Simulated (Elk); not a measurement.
Cu: equation of state with LDA

Crystal: Cu.

```
CELL_PARAMETERS angstrom
1.21846 -3.97638 0.00000
1.21846 3.97638 0.00000
0.00000 0.00000 2.47550
ATOMIC_POSITIONS crystal
Cu 0.86613 0.13387 0.75000
Cu 0.13387 0.86613 0.25000
```

This isn't the form of Cu at room conditions, which is fcc.

```yaml
Program: Elk 11.2.3 (patched build)
Task: equation of state
Functional: LDA
Potentials_or_basis: APW+lo converged
rgkmax: 10
k_mesh: 11 × 11 × 11
Occupations: fermi-dirac, width 0.05 eV
Spin: no spin polarisation
Muffin-tin_radii: Cu 2.15 bohr
gmaxvr: 20
lmaxapw: 10
lmaxo: 10
nrmtscf: 1.5
nxlo: 2
lorbcnd: yes
nempty: 8
epspot: 1e-06
epsengy: 1e-05
maxscl: 120
tforce: yes
```

The equilibrium volume is 11.41 Å³/atom. The bulk modulus at fixed shape and positions is 173 GPa. The pressure derivative of the bulk modulus is 5.0.

Energy against volume, from the lowest point:
| volume (Å³/atom) | energy (meV/atom) |
| --- | --- |
| 11.274 | 0.36 |
| 11.514 | 0.00 |
| 11.754 | 4.76 |
| 11.994 | 14.07 |
| 12.234 | 27.37 |
| 12.474 | 44.18 |
| 12.714 | 64.07 |

All runs of the series together: 38 min on 2 threads of Arm Neoverse V1, on a shared host.

Caveat: the cell was scaled at fixed shape and fractional positions, which overstates the stiffness of a crystal with free parameters, most of all of layers and chains.
